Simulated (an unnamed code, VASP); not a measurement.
This is a calculation of FeNi3 (Awaruite) for VASP 6.6.1.

The input INCAR:

```
PREC = Accurate
ENCUT = 520
EDIFF = 1E-6
ISMEAR = -1
SIGMA = 0.05
LREAL = F
LASPH = T
NELM = 150
ALGO = Normal
ISIF = 2
LWAVE = F
LCHARG = F
ISPIN = 2
MAGMOM = 1 1 1 3
LORBIT = 11
LMAXMIX = 4
GGA = PE
NBANDS = 31
```

Contents of KPOINTS:

```
Automatic mesh
0
Gamma
  8 8 8
```

File POSCAR:

```
FeNi3
1.0
    3.6145274555      0.0000000000      0.0000000000
    0.0000000000      3.6145274555      0.0000000000
    0.0000000000      0.0000000000      3.6145274555
Ni Fe
3 1
Direct
    0.5000000000      0.5000000000      0.0000000000
    0.5000000000      0.0000000000      0.5000000000
    0.0000000000      0.5000000000      0.5000000000
    0.0000000000      0.0000000000      0.0000000000
```

Potentials or basis: VASP PAW PBE potentials, release 64 (Ni, Fe).

Run with:

```sh
$ cat potpaw_PBE.64/Ni/POTCAR potpaw_PBE.64/Fe/POTCAR > POTCAR
$ mpirun -np 1 vasp_std > vasp.out
```

Q: Translate it to the unnamed code. Potentials there: unnamed-code PAW.

A: As run (the cutoff follows the program's own potentials):

input.yaml

```yaml
crystal:
  lattice:
    - [3.6145274555, 0.0, 0.0]
    - [0.0, 3.6145274555, 0.0]
    - [0.0, 0.0, 3.6145274555]
  atoms:
    - { symbol: Ni, position: [0.5, 0.5, 0.0], spin: 1.0 }
    - { symbol: Ni, position: [0.5, 0.0, 0.5], spin: 1.0 }
    - { symbol: Ni, position: [0.0, 0.5, 0.5], spin: 1.0 }
    - { symbol: Fe, position: [0.0, 0.0, 0.0], spin: 3.0 }
hamiltonian:
  xc: pbe
  pseudopotentials: { kind: paw }
magnetization:
  spin_polarized: true
kpoints:
  mp_grid: { grid: [8, 8, 8] }
scf:
  occupations: { method: fermi_dirac, width: 0.05 }
output:
  forces: true
  stress: true
  eigenvalues: true
```

Potentials or basis: unnamed-code PAW.

The run is started by

```console
$ dft run input.yaml --threads 2 --pin off --max-ram 5120MiB --backend cpu --events-out ev --progress --plain --runs-dir out
```

Both were run:

|  | VASP | unnamed code | unnamed code less VASP |
| --- | --- | --- | --- |
| gap on the k mesh at the Fermi level (eV) | none | none | - |
| pressure (GPa) | -9.7 | -9.7 | -0.06 |
| net moment per atom (μB) | 1.24 | 1.25 | +0.016 |
| size of the moment on the site where the two differ most (μB) | 0.67 | 0.73 | +0.053 |

Site moments also hang on the region over which each program counts them. A gap of «none» marks a metal or a gap that the smearing closes. With one functional, cell and mesh, what is left measures potentials, basis and numerics. The two sets of potentials don't hold the same shells in valence.

Cost of the runs:

- unnamed code: 10 s of wall time on 2 threads of an Arm Neoverse V1, started by `dft run input.yaml --threads 2 --pin off --max-ram 5120MiB --backend cpu --events-out ev --progress --plain --runs-dir out`.

Each run was timed once on a shared host, so it is rough. A time includes anything else that the run computed. The unnamed code was a development build. These times show the scale of the cost.
